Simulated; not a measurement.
InP: equation of state with LDA

The system is InP.

```
In P
1.0
     0.00000    2.76883    2.76883
     2.76883    0.00000    2.76883
     2.76883    2.76883    0.00000
In P
1 1
Direct
  0.00000 0.00000 0.00000
  0.50000 0.50000 0.50000
```

Measurements of this composition are mostly on another form, of space group No. 216.

- Program: an electronic-structure code
- Task: equation of state
- Functional: LDA
- Potentials or basis: all-electron LAPW, scalar-relativistic
- Basis error allowed: 0.001 eV/atom
- k mesh: 8 × 8 × 8
- Occupations: fermi-dirac, width 0.05 eV
- Spin: no spin polarisation

```yaml
Equilibrium_volume: "19.86 Å³/atom (rough: see the caveat)"
Bulk_modulus: 91 GPa (rough)
```

Energy against volume, from the lowest point:
| volume (Å³/atom) | energy (meV/atom) |
| --- | --- |
| 19.953 | 0.00 |
| 20.378 | 3.59 |
| 20.803 | 11.52 |
| 21.227 | 23.27 |
| 21.652 | 38.38 |
| 22.076 | 56.38 |
| 22.501 | 76.85 |

All runs of the series together: 62 s on 1 thread of AMD EPYC 7R43 64-Core Processor (Zen 3), on a shared host.

Caveat: the minimum lies near or beyond the end of the volumes run.
